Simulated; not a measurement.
NaIn: a fit and a missing row

NaIn, Fd-3m, a = 7.462 Å. The structure is a COD entry; whether it is the stable form wasn't checked. The program: PBE, PAW, 420 eV, Γ-centred 10×10×10 mesh on 4 atoms, Gaussian smearing 0.10 eV; no spin polarisation. Symmetry fixes shape and atoms, so the cell is only scaled; pressure is positive in compression.

| V (Å³/atom) | P (GPa) |
| --- | --- |
| 22.853 | 3.96 |
| 23.633 | 2.71 |
| 24.412 | 1.66 |
| 25.191 | 0.78 |
| 25.970 | 0.04 |
| 26.749 | -0.59 |
| 27.528 | -1.13 |
| 28.567 | ? |

Take V0 = 25.970 Å³/atom, count pressures from its P0 = 0.04 GPa, fit the third-order Birch–Murnaghan form to the other rows, and predict the missing pressure.

With the Eulerian strain f = ½[(V0/V)^(2/3) − 1] and y = (P − P0)/[3f(1 + 2f)^(5/2)], the form is the line y = B0 + 1.5 B0 (B0′ − 4) f. Rows (f, y): 0.04449, 23.73; 0.03244, 23.45; 0.02105, 23.14; 0.01026, 22.85; -0.00976, 22.60; -0.01905, 22.56. Means f = 0.01324, y = 23.055; Σ(Δf)² = 0.002987, ΣΔfΔy = 0.05640; the slope is their ratio. y = 22.81 + 18.88 f GPa, so B0 = 22.8 GPa and B0′ = 4 + 2 × (18.88)/(3 × 22.81) = 4.55. At V = 28.567, f = -0.03078, y = 22.229 and P = -1.71 GPa. The run gave -1.71 GPa, the same to the digits shown. The form still works here, 22 % of the fitted range beyond its end.

Wall time of the runs with 4 atoms in the input, where recorded: PBE single point (7 runs), 6.6 to 8.6 s each; PBE cell relaxation, 34 s. They ran on one thread of Arm Neoverse V1. The times give a sense of scale, and aren't a controlled comparison. The hosts were shared with other jobs. The program was a development build.
